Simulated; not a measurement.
**Zn₂InGaO₅: Electric field gradients**

The cell is a computed structure from the Materials Project (it need not be an observed phase), atoms as given.

```cif
data_Zn2InGaO5
_symmetry_space_group_name_H-M 'P6_3/mmc'
_symmetry_Int_Tables_number 194
_cell_length_a 3.3461
_cell_length_b 3.3461
_cell_length_c 22.7455
_cell_angle_alpha 90.000
_cell_angle_beta 90.000
_cell_angle_gamma 120.000
loop_
_atom_site_label
_atom_site_type_symbol
_atom_site_symmetry_multiplicity
_atom_site_Wyckoff_symbol
_atom_site_fract_x
_atom_site_fract_y
_atom_site_fract_z
Zn Zn 4 f 0.3333 0.6667 0.6354
In In 2 a 0.0000 0.0000 0.5000
Ga Ga 2 b 0.0000 0.0000 0.7500
O9 O 4 f 0.3333 0.6667 0.5481
O10 O 4 e 0.0000 0.0000 0.6622
O11 O 2 d 0.3333 0.6667 0.7500
```

One atom of each set is listed.

Level of theory: DFT, PBE, plane waves and PAW, scalar-relativistic, 420 eV cutoff, Γ-centred 7×7×1 k-points, Fermi–Dirac smearing 0.02 eV.

C_Q = eQV_zz/h, which is 24.18 MHz for Q = 1 b and V_zz = 10²¹ V/m²; η = (V_xx − V_yy)/V_zz.

⁶⁷Zn: I = 5/2, Q = 122.0 mb; ¹¹⁵In: I = 9/2, Q = 772.0 mb; ⁶⁹Ga: I = 3/2, Q = 171.0 mb; ¹⁷O: I = 5/2, Q = -25.58 mb. Q values from Pyykkö, Mol. Phys. 116, 1328 (2018).

| site | atoms | first shell | V_zz (10²¹ V/m²) | η | C_Q (MHz) |
| --- | --- | --- | --- | --- | --- |
| Zn | 4 | 4 O at 1.99–2.03 Å; also 1 O at 2.61 Å | -0.62 | 0.00 | -1.82 |
| In | 2 | 6 O at 2.22 Å | 7.08 | 0.00 | 132 |
| Ga | 2 | 5 O at 1.93–2.00 Å | -4.81 | 0.00 | -19.9 |
| O9 | 4 | 1 Zn at 1.99 Å, 3 In at 2.22 Å | 1.10 | 0.00 | -0.682 |
| O10 | 4 | 1 Ga at 2.00 Å, 3 Zn at 2.03 Å | 1.36 | 0.00 | -0.838 |
| O11 | 2 | 3 Ga at 1.93 Å; also 2 Zn at 2.61 Å | -10.44 | 0.00 | 6.46 |

An axis of threefold or higher order runs through Zn, In, Ga, O9, O10 and O11, so V_zz lies along it and η is zero.

Without spin–orbit coupling (the program notes it for In) the gradients can shift by some per cent, and by up to a factor of two, as the program warns.

The run behind this (18 atoms in its input) needed 18 s (wall time) on one thread of Arm Neoverse V2. The command was `dft run input.yaml --threads 1 --pin off --max-ram 2560MiB --backend cpu --events-out ev --progress --plain --runs-dir out`. The host was shared, and the program was a development build.
